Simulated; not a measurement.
Ti under changes of volume

One of the cells (16.731 Å³/atom); the others are scaled copies at fixed shape and fractional positions:

```
Ti
1.0
     0.00000    2.03000    2.03000
     2.03000    0.00000    2.03000
     2.03000    2.03000    0.00000
Ti
1
Direct
  0.00000 0.00000 0.00000
```

This isn't the form of Ti at room conditions, which is hcp.

```yaml
Program: an electronic-structure code
Functional: r2SCAN
Potentials_or_basis: all-electron LAPW, non-relativistic
Cutoff: 243 eV (chosen from the basis error)
Basis_error_allowed: 0.0005 eV/atom
k_mesh: 11 × 11 × 11
Occupations: fermi-dirac, width 0.15 eV
Spin: collinear spin, ferromagnetic start
Starting_moments: "[1.0] μB"
Fixed_moment: 1 μB
```

```csv
volume (Å³/atom),energy over the lowest point (meV/atom),pressure (GPa)
15.727,?,?
16.062,67.64,13.9
16.396,42.85,10.8
16.731,24.16,8.1
17.065,11.10,5.5
17.400,3.14,3.1
17.735,0.00,1.0
```

Task: What does the run at 15.727 Å³/atom give?

Result: Energy over the lowest point 99.02 meV/atom; pressure 17.2 GPa.

Worked out: A Birch-Murnaghan fit of order 3 (a polynomial in V^(-2/3)) to the other rows has its minimum at 17.81 Å³/atom, just outside them, with B0 = V·E''(V) = 109 GPa and B' = 3.4. It gives 99.14 meV/atom at 15.727 Å³/atom, against the run's 99.02, and -dE/dV = 16.8 GPa, against 17.2.

Energies are extrapolated to zero smearing.

Caveats: the total moment is fixed, so each spin has its own Fermi level.

Time and hardware: 7 timed runs behind this (r2SCAN single point) needed 24 to 28 s of wall time each (median 26 s), on one thread of Intel Xeon Platinum 8259CL (Skylake/Cascade Lake). Launch command: `dft run input.yaml --threads 1 --pin off --max-ram 2560MiB --backend cpu --events-out ev --progress --plain --runs-dir out`. The hosts were shared, so the times are rough. The program was a development build.
